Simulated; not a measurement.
Relaxed bulk Ta₂C:

```
CELL_PARAMETERS angstrom
3.11016 0.00000 0.00000
-1.55508 2.69348 0.00000
0.00000 0.00000 4.94230
ATOMIC_POSITIONS crystal
Ta 0.33333 0.66667 0.25356
Ta 0.66667 0.33333 0.74644
C 0.00000 0.00000 0.00000
```

Miller indices refer to the conventional cell of P-3m1 (No. 164), a = 3.110 Å, b = 3.110 Å, c = 4.942 Å, α = 90.00°, β = 90.00°, γ = 120.00°.

All numbers below come from DFT r2SCAN, scalar-relativistic, plane waves, PAW. Cutoff 500 eV, Gaussian smearing of 0.10 eV, no spin polarisation. A dipole correction acts along the normal.

A relaxed slab with low-index faces, about a nanometre thick, has these properties:

```
Surface energy (mean of both faces)   : 4.14 J/m²
Work function                         : 4.24 eV (top), 5.39 eV (bottom)
Dipole of the slab along +c, per cell : 0.10 e·Å
```

(1) Which low-index plane was cut, and which atoms end it?

Spin-orbit coupling is left out, which matters for the bands of heavy elements.

Answers

(1) The (100) plane, with Ta in the top plane and C in the bottom one as cut, before relaxation. The planes from bottom to top: C, Ta, Ta, C, Ta, Ta, C, Ta, Ta, C, Ta, Ta, C, Ta, Ta.

Timing: 4 of the runs behind this (inputs of 3 to 15 atoms) took 23 s to 16 min of wall time each, on 1 to 2 threads of Arm Neoverse V1 or Intel Xeon Platinum 8259CL (Skylake/Cascade Lake). The hosts were shared with other jobs. The program was a development build.
